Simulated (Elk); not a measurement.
An Elk run on HgO with settings drawn from a wide range, so not all are converged; totals and levels move with the basis, and no second program has checked them. All numbers below come from Elk 11.2.3 with local patches, DFT, AM05, all-electron APW+lo, Dirac cores, scalar-relativistic bands with second-variational spin-orbit coupling. Elk's input is in atomic units.

Command: `OMP_NUM_THREADS=1 elk`

```
tasks
  0
  110
  115

xctype
  30

rgkmax
  5.5

gmaxvr
  18

lmaxapw
  7

lmaxo
  5

lmaxi
  3

nrmtscf
  2

nempty
  12

epspot
  1e-06

epsengy
  0.0001

maxscl
  100

swidth
  0.008

stype
  1

lradstp
  4

mixtype
  3

hmaxvr
  6

tforce
  .false.

spinorb
  .true.

sppath
  './'

avec
  0.00000000000 4.66173325150 4.66173325150
  4.66173325150 0.00000000000 4.66173325150
  4.66173325150 4.66173325150 0.00000000000

atoms
  2
  'Hg.in'
  1
  0.000000000000 0.000000000000 0.000000000000   0.000 0.000 0.000
  'O.in'
  1
  0.500000000000 0.500000000000 0.500000000000   0.000 0.000 0.000

ngridk
  12 12 12
```

Muffin-tin radii in the species files: O 1.60, Hg 2.48 bohr.

Structure from Materials Project entry mp-545619 (possibly hypothetical), not relaxed further.

Task: What does the run give?

Result: It refused before any iteration.
```
Error(init0): requested spin-polarised run with spin-unpolarised
 exchange-correlation functional
```

Timing: the Elk run behind this (2 atoms in its input) lasted 0.01 s of wall time on one thread (processor not recorded).
